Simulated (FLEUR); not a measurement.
# HfS2 (P-3m1) in FLEUR: a series of runs, part 2 of 2

FLEUR MaX-R8.1 (patched build s14).

## 3. Equation of state, PBE, 21.77 Å³/atom (volume scaled by 0.94)

Changes to inp.xml since step 2:

```diff
@@ -24,3 +24,3 @@
       <xi:include xmlns:xi="http://www.w3.org/2001/XInclude" href="sym.xml"> </xi:include>
-      <bulkLattice scale="1.0">
+      <bulkLattice scale="0.9795861087">
          <bravaisMatrix>
@@ -34,3 +34,3 @@
       <species name="Hafnium (Hf)" element="Hf" atomicNumber="72">
-         <mtSphere radius="2.59" gridPoints="857" logIncrement="0.016"/>
+         <mtSphere radius="2.52" gridPoints="857" logIncrement="0.016"/>
          <atomicCutoffs lmax="9" lnonsphr="7"/>
@@ -49,3 +49,3 @@
       <species name="Sulfur (S)" element="S" atomicNumber="16">
-         <mtSphere radius="1.85" gridPoints="613" logIncrement="0.019"/>
+         <mtSphere radius="1.8" gridPoints="613" logIncrement="0.019"/>
          <atomicCutoffs lmax="6" lnonsphr="4"/>
```

Potentials or basis: all-electron, FLAPW.

Run with:

```console
$ inpgen -f crystal.txt -profile veryFastHighL
$ # inp.xml edited to the form shown
$ fleur
```

Wall time 29 s (1 thread of Intel Xeon 6975P-C (Granite Rapids), shared host); peak memory 0.09 GiB.

It converged, with:

| Quantity | Value |
| --- | --- |
| Free energy | -432562.8968 eV |
| Band gap on the k mesh | 1.12 eV, indirect (least direct gap 1.88 eV) |
| Valence electrons inside the program's atomic spheres | Hf 23.77; S 3.26 (radii Hf 2.52, S 1.8 bohr) |

Caveat: the plane-wave cutoff is short for the semicore states, which can make moduli rough; spin-orbit coupling is left out, which moves the levels of the heavy elements; an odd mesh through Γ misses points on the zone boundary, where band edges often lie; this functional lacks dispersion, which binds the layers, so the pressure and a relaxed spacing across them are unreliable.

## 4. Equation of state, PBE, 22.23 Å³/atom (volume scaled by 0.96)

Changes to inp.xml since step 3:

```diff
@@ -24,3 +24,3 @@
       <xi:include xmlns:xi="http://www.w3.org/2001/XInclude" href="sym.xml"> </xi:include>
-      <bulkLattice scale="0.9795861087">
+      <bulkLattice scale="0.9864848297">
          <bravaisMatrix>
```

Run with:

```console
$ inpgen -f crystal.txt -profile veryFastHighL
$ # inp.xml edited to the form shown
$ fleur
```

Run time: 30 s. Hardware: 1 thread of Intel Xeon 6975P-C (Granite Rapids), shared host; peak memory 0.09 GiB.

Results (log left out):

```yaml
Free_energy: -432562.9622 eV
Band_gap_on_the_k_mesh: 1.15 eV, indirect (least direct gap 1.90 eV)
Valence_electrons_inside_the_program's_atomic_spheres: Hf 23.73; S 3.25 (radii Hf 2.52, S 1.8 bohr)
```

Caveat: the plane-wave cutoff is short for the semicore states, which can make moduli rough; spin-orbit coupling is left out, which moves the levels of the heavy elements; an odd mesh through Γ misses points on the zone boundary, where band edges often lie; this functional lacks dispersion, which binds the layers, so the pressure and a relaxed spacing across them are unreliable.

## 5. Equation of state, PBE, 23.16 Å³/atom

Changes to inp.xml since step 4:

```diff
@@ -24,3 +24,3 @@
       <xi:include xmlns:xi="http://www.w3.org/2001/XInclude" href="sym.xml"> </xi:include>
-      <bulkLattice scale="0.9864848297">
+      <bulkLattice scale="1.0000000000">
          <bravaisMatrix>
```

Run with:

```console
$ inpgen -f crystal.txt -profile veryFastHighL
$ # inp.xml edited to the form shown
$ fleur
```

Run time: 30 s. Hardware: 1 thread of Intel Xeon 6975P-C (Granite Rapids), shared host; peak memory 0.09 GiB.

Results (log left out):

* Free energy: -432563.0316 eV
* Band gap on the k mesh: 1.20 eV, indirect (least direct gap 1.92 eV)
* Valence electrons inside the program's atomic spheres: Hf 23.65; S 3.23 (radii Hf 2.52, S 1.8 bohr)

Caveat: the plane-wave cutoff is short for the semicore states, which can make moduli rough; spin-orbit coupling is left out, which moves the levels of the heavy elements; an odd mesh through Γ misses points on the zone boundary, where band edges often lie; this functional lacks dispersion, which binds the layers, so the pressure and a relaxed spacing across them are unreliable.

## 6. Equation of state, PBE, 24.08 Å³/atom (volume scaled by 1.04)

Changes to inp.xml since step 5:

```diff
@@ -24,3 +24,3 @@
       <xi:include xmlns:xi="http://www.w3.org/2001/XInclude" href="sym.xml"> </xi:include>
-      <bulkLattice scale="1.0000000000">
+      <bulkLattice scale="1.0131594038">
          <bravaisMatrix>
```

Potentials or basis: all-electron, FLAPW.

Run with:

```console
$ inpgen -f crystal.txt -profile veryFastHighL
$ # inp.xml edited to the form shown
$ fleur
```

Run time: 33 s. Hardware: 1 thread of Intel Xeon 6975P-C (Granite Rapids), shared host; peak memory 0.09 GiB.

Results (log left out):

```yaml
Free_energy: -432563.0324 eV
Band_gap_on_the_k_mesh: 1.24 eV, indirect (least direct gap 1.93 eV)
Valence_electrons_inside_the_program's_atomic_spheres: Hf 23.57; S 3.22 (radii Hf 2.52, S 1.8 bohr)
```

Caveat: the plane-wave cutoff is short for the semicore states, which can make moduli rough; spin-orbit coupling is left out, which moves the levels of the heavy elements; an odd mesh through Γ misses points on the zone boundary, where band edges often lie; this functional lacks dispersion, which binds the layers, so the pressure and a relaxed spacing across them are unreliable.

## 7. Equation of state, PBE, 24.55 Å³/atom (volume scaled by 1.06)

Changes to inp.xml since step 6:

```diff
@@ -24,3 +24,3 @@
       <xi:include xmlns:xi="http://www.w3.org/2001/XInclude" href="sym.xml"> </xi:include>
-      <bulkLattice scale="1.0131594038">
+      <bulkLattice scale="1.0196128224">
          <bravaisMatrix>
```

Run with:

```console
$ inpgen -f crystal.txt -profile veryFastHighL
$ # inp.xml edited to the form shown
$ fleur
```

Wall time 32 s (1 thread of Intel Xeon 6975P-C (Granite Rapids), shared host); peak memory 0.09 GiB.

Results (log left out):

- Free energy: -432563.0115 eV
- Band gap on the k mesh: 1.26 eV, indirect (least direct gap 1.94 eV)
- Valence electrons inside the program's atomic spheres: Hf 23.54; S 3.21 (radii Hf 2.52, S 1.8 bohr)

Caveat: the plane-wave cutoff is short for the semicore states, which can make moduli rough; spin-orbit coupling is left out, which moves the levels of the heavy elements; an odd mesh through Γ misses points on the zone boundary, where band edges often lie; this functional lacks dispersion, which binds the layers, so the pressure and a relaxed spacing across them are unreliable.

## 8. Equation of state, PBE

Potentials or basis: all-electron, FLAPW.

This step only gathers the single runs of the series.

What came out:

| Property | Result |
| --- | --- |
| Equilibrium volume | 23.62 Å³/atom |
| Bulk modulus at fixed shape and positions | 90 GPa |

Energy against volume, from the lowest point:
```tsv
volume (Å³/atom)	energy (meV/atom)
21.768	45.22
22.231	23.41
23.157	0.26
24.084	0.00
24.547	7.00
```

Caveat: small basis for a fit; the plane-wave cutoff is short for the semicore states, which can make moduli rough; the cell was scaled at fixed shape and fractional positions, which overstates the stiffness of a crystal with free parameters, most of all of layers and chains; this functional lacks dispersion, which binds the layers, so the pressure and a relaxed spacing across them are unreliable.

## 9. How close it comes

Step 2. Measured gap of HfS2: 1.96 eV (indirect; quoted in “Stress-Tuned Optical Transitions in Layered 1T-MX2 (M=Hf, Zr, Sn; X=S, Se) Crystals”, 2022, pmc:9565717). This calculation gives 1.18 eV (-0.78 eV). Spin-orbit coupling on Hf is left out. The value is that of PBE, without temperature or zero-point motion. Semilocal functionals fall short of measured gaps as a rule. The cell is a database's relaxed one, not the measured one, which moves gaps too.
